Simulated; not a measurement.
Crystal: GdRh.

```
Gd Rh
1.0
     3.43500    0.00000    0.00000
     0.00000    3.43500    0.00000
     0.00000    0.00000    3.43500
Gd Rh
1 1
Direct
  0.00000 0.00000 0.00000
  0.50000 0.50000 0.50000
```

Alike in all runs: program unnamed; functional PBE; potentials or basis built-in PAW; cutoff 420 eV (not typed: the program's choice for these potentials); k mesh 7 × 7 × 7; occupations fermi-dirac, width 0.05 eV.

**Question.** Only the start or the spin constraint differs. Which run ends lowest in energy?
A. collinear spin, ferromagnetic start of up to 1.75 μB; fixed moment 1.9
B. collinear spin, ferromagnetic start of up to 10.5 μB; fixed moment 11.4
C. collinear spin, ferromagnetic start of up to 8.75 μB; fixed moment 9.5
D. collinear spin, ferromagnetic start of up to 5.25 μB; fixed moment 5.7
E. collinear spin, ferromagnetic start of up to 7 μB; fixed moment 7.6
F. collinear spin, ferromagnetic start of up to 3.5 μB; fixed moment 3.8

**Answer.** E.

| start | free energy over the lowest (meV/atom) | net moment (μB) | site or absolute moments (μB) | gap |
| --- | --- | --- | --- | --- |
| collinear spin, ferromagnetic start of up to 1.75 μB; fixed moment 1.9 | 2701.6 | 1.90 | Gd +3.08; Rh -0.85 | - |
| collinear spin, ferromagnetic start of up to 3.5 μB; fixed moment 3.8 | 1527.5 | 3.80 | Gd +6.10; Rh -1.56 | - |
| collinear spin, ferromagnetic start of up to 10.5 μB; fixed moment 11.4 | 2485.1 | 11.40 | Gd +7.82; Rh +2.15 | - |
| collinear spin, ferromagnetic start of up to 14 μB; fixed moment 15.2 | 8588.0 | 15.20 | Gd +8.61; Rh +4.01 | - |
| collinear spin, ferromagnetic start of up to 7 μB; fixed moment 7.6 | 0.0 | 7.60 | Gd +7.06; Rh +0.26 | - |
| collinear spin, ferromagnetic start of up to 5.25 μB; fixed moment 5.7 | 256.8 | 5.70 | Gd +6.72; Rh -0.78 | - |
| collinear spin, program default start; fixed moment 0 | 3663.6 | 0.00 | - | - |
| collinear spin, ferromagnetic start of up to 8.75 μB; fixed moment 9.5 | 894.4 | 9.50 | Gd +7.42; Rh +1.22 | - |

All polarised runs hold their moment fixed, so the table maps the energy against it. A still lower state may exist.

Caveats: spin-orbit coupling is left out, which moves the levels of the heavy elements; the total moment is fixed, so each spin has its own Fermi level; without U or exact exchange the f levels are misplaced, which can close gaps and shift moments and volumes; the starting moments weren't kept (some runs).

Time and hardware: 8 timed runs behind this (PBE single point; inputs of 2 atoms) needed 2.4 to 13 s of wall time each (median 3.3 s), on 2 threads of Arm Neoverse V1. Launch command: `dft run input.yaml --threads 2 --pin off --max-ram 5632MiB --backend cpu --events-out ev --progress --plain --runs-dir out`. The hosts were shared with other jobs. The program was a development build.
